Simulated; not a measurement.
Here is a calculation.

Contents of input.yaml:

```yaml
crystal:
  lattice:
    - [1.502512, -5.426016, 0.0]
    - [1.502512, 5.426016, 0.0]
    - [0.0, 0.0, 4.340178]
  atoms:
    - { symbol: Si, position: [0.570638, 0.429362, 0.75] }
    - { symbol: Si, position: [0.429362, 0.570638, 0.25] }
    - { symbol: Mg, position: [0.168381, 0.831619, 0.25] }
    - { symbol: Mg, position: [0.831619, 0.168381, 0.75] }
kpoints:
  mp_grid: { grid: [9, 9, 6] }
  band_path:
    path:
      - [0.0, 0.0, 0.0]
      - [0.2691696316, 0.2691696316, 0.0]
      - [0.0, 0.5, 0.0]
      - [0.0, 0.5, 0.5]
      - [0.2691696316, 0.2691696316, 0.5]
      - [0.0, 0.0, 0.5]
      - [0.0, 0.0, 0.0]
      - [-0.5, 0.5, 0.0]
    npoints: 12
scf:
  occupations: { method: fermi_dirac, width: 0.05 }
hamiltonian:
  xc: r2scan
  pseudopotentials: { kind: all_electron, lapw: { basis_error: 0.002 } }
output:
  forces: true
  stress: true
  eigenvalues: true
```

Potentials or basis: all-electron LAPW, scalar-relativistic.

Command:

```bash
$ dft run input.yaml --threads 2 --pin off --max-ram 8192MiB --backend cpu --events-out ev --progress --plain --runs-dir out
```

(1) What does it give for the band gap along the path?

(2) Estimate the pressure.

(3) Estimate the largest force.

Results:

(1) none (metal or under the smearing width).

(2) -1.1 GPa.

(3) 0.188 eV/Å.

Cost: the r2SCAN band structure behind this (4 atoms in its input) took 9.8 s on 2 threads of Intel Xeon Platinum 8559C (Emerald Rapids), with a peak memory of 0.5 GiB. The host was shared, so the time is rough. The program was a development build.
